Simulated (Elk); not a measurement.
Semilocal against TB-mBJ bands of BeTe (F-43m)

```
Be Te
1.0
     0.00000    2.77000    2.77000
     2.77000    0.00000    2.77000
     2.77000    2.77000    0.00000
Be Te
1 1
Direct
  0.00000 0.00000 0.00000
  0.75000 0.75000 0.75000
```

Conventional cell: a = 5.540 Å, b = 5.540 Å, c = 5.540 Å, α = 90.00°, β = 90.00°, γ = 90.00°. Be (atom 1) has 4 Te at 2.40 Å as nearest neighbours. Around Te (atom 2) lie 4 Be at 2.40 Å.

Computed, not measured; unless marked otherwise by LDA, all-electron APW+lo in Elk 11.2.3 with local patches, scalar-relativistic. k mesh 8×8×8, Fermi-Dirac smearing of 0.027 eV, RKmax 7.5. Cell and positions are as listed in the database, not relaxed.

The LDA gap on a 16×16×16 mesh is 1.770 eV. What does the TB-mBJ potential give (16×16×16 mesh)?

2.516 eV with c = 1.180; the least direct gap is 4.142 eV.

How do the optical peaks compare (independent particles; heights depend on the line widths given, and the highest peak can be another feature in each run)?

LDA:

| Property | Result |
| --- | --- |
| Window top | 30 eV |
| Line width | 0.1088 eV |
| Further gaussian width | 0.3 eV |
| Highest loss peak energy x | 17.61 eV |
| Highest loss peak height x | 4.51 |
| Highest eps2 peak energy x | 5.1 eV |
| Highest eps2 peak height x | 22.53 |
| Refractive index at 1 eV, x-polarised | 2.908 |

TB-mBJ:

- Window top: 30 eV
- Line width: 0.1088 eV
- Further gaussian width: 0.3 eV
- Highest loss peak energy x: 18.01 eV
- Highest loss peak height x: 4.767
- Highest eps2 peak energy x: 5.622 eV
- Highest eps2 peak height x: 21.16
- Refractive index at 1 eV, x-polarised: 2.668
- Refractive index at 2 eV, x-polarised: 2.78

How do the band masses compare? Directions are Cartesian, branches that no parabola fits are left out, and branches are counted from each run's own edge, so equal numbers needn't be the same band.

LDA:

- Band gap: 1.77 eV

```csv
side,k a (r.l.u.),k b (r.l.u.),k c (r.l.u.),direction,number,level from edge (eV),band mass (mₑ)
conduction,0.5,0.5,0,100,1,0,0.244
conduction,0.5,0.5,0,001,1,0,1.32
conduction,0.5,0.5,0,110,1,0,0.244
conduction,0.5,0.5,0,111,1,0,0.335
valence,0,0,0,100,2,0,-0.326
valence,0,0,0,100,1,0,-0.326
valence,0,0,0,110,3,0,-0.132
valence,0,0,0,110,2,0,-0.321
valence,0,0,0,111,3,0,-0.118
```

TB-mBJ:

```json
{
  "Band gap": "2.516 eV"
}
```

| side | k a (r.l.u.) | k b (r.l.u.) | k c (r.l.u.) | direction | number | level from edge (eV) | band mass (mₑ) |
| --- | --- | --- | --- | --- | --- | --- | --- |
| conduction | 0.5 | 0.5 | 0 | 100 | 1 | 0 | 0.264 |
| conduction | 0.5 | 0.5 | 0 | 001 | 1 | 0 | 2.75 |
| conduction | 0.5 | 0.5 | 0 | 110 | 1 | 0 | 0.264 |
| conduction | 0.5 | 0.5 | 0 | 111 | 1 | 0 | 0.377 |
| valence | 0 | 0 | 0 | 100 | 3 | 0 | -0.242 |
| valence | 0 | 0 | 0 | 100 | 2 | 0 | -0.375 |
| valence | 0 | 0 | 0 | 100 | 1 | 0 | -0.375 |
| valence | 0 | 0 | 0 | 110 | 3 | 0 | -0.154 |
| valence | 0 | 0 | 0 | 110 | 2 | 0 | -0.37 |
| valence | 0 | 0 | 0 | 111 | 3 | 0 | -0.138 |

On TB-mBJ bands, with local fields and a 10×10×10 mesh, what does TDDFT give with the long-range kernel (α = 0.1)?

- Window top: 30 eV
- Line width: 0.1088 eV
- Further gaussian width: 0.3 eV
- Highest loss peak energy x: 18.09 eV
- Highest loss peak height x: 3.521
- Highest eps2 peak energy x: 5.484 eV
- Highest eps2 peak height x: 16.33
- Refractive index at 1 eV, x-polarised: 2.54
- Refractive index at 2 eV, x-polarised: 2.645

How do the TB-mBJ gap and conduction levels move with ln V (eV, read on the k mesh of the ground-state run, against the valence maximum; volume scaled by ±3 % with shape and fractional positions held)?

- Gap slope: 2.789 eV
- TB-mBJ c slope: -0.04728

```tsv
name	level slope (eV)
Gamma	1.15
L	-2.35
K	1.95
X	2.79
W	-0.29
```

And with spin-orbit coupling (10×10×10 mesh, c = 1.179)?

The gap on the mesh becomes 2.233 eV (second variation, which gives heavy p splittings somewhat low).

Keep in mind: no spin-orbit coupling on heavy atoms; the listed cell is idealised, measured hot or off later refinements; TB-mBJ has no energy functional, levels alone carry meaning; semilocal gaps are low, and what follows the gap (onsets, screening, light masses) shifts with it; this read-out of Elk was held against a second program or published values on a few crystals only; spectra summed at the mesh points alone; TB-mBJ tends to narrow bands, so its masses often come out heavy; local fields cut at few waves; alpha typed freely, not fitted to the dielectric constant; the program warns of few empty states or of its linearisation energies.

Cost: 11 timed runs behind this (inputs of 2 atoms) took 9.3 s to 6.7 min of wall time each (median 33 s), on one thread of Arm Neoverse V1. Launch command: `OMP_NUM_THREADS=1 elk`. The hosts were shared with other jobs, which can slow a run.
